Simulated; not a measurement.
## RbAu: the effect of functional

Crystal: RbAu.

```xyz
2
Lattice="4.0980 0.0000 0.0000 0.0000 4.0980 0.0000 0.0000 0.0000 4.0980" Properties=species:S:1:pos:R:3 pbc="T T T"
Au    0.0000    0.0000    0.0000
Rb    2.0490    2.0490    2.0490
```

Alike in all runs:

* Program: an electronic-structure code
* Task: single point
* Potentials or basis: all-electron PAW datasets made for the crystal
* k mesh: 6 × 6 × 6
* Occupations: fermi-dirac, width 0.05 eV
* Spin: no spin polarisation

```csv
functional,cutoff,gap on the mesh (eV),pressure (GPa)
PBE,240 eV (chosen from the basis error),0.23,1.0
HSE06,270 eV (chosen from the basis error),?,?
PBE0,270 eV (chosen from the basis error),0.86,1.0
```

What does the run with functional HSE06 give?

gap on the mesh 0.31 eV; pressure 1.1 GPa.

Caveats: spin-orbit coupling is left out, which moves the levels of the heavy elements.

A k mesh can miss the band edges.

The runs don't all hold the same shells in valence.

Wall times with 2 atoms in the input: PBE single point, 5.7 s; PBE0 single point, 6.3 min; HSE06 single point, 6.6 min. They ran on one thread of Intel Xeon at 2.7 GHz. Each time covers all that its run computed. The hosts were shared with other jobs. The program was a development build.
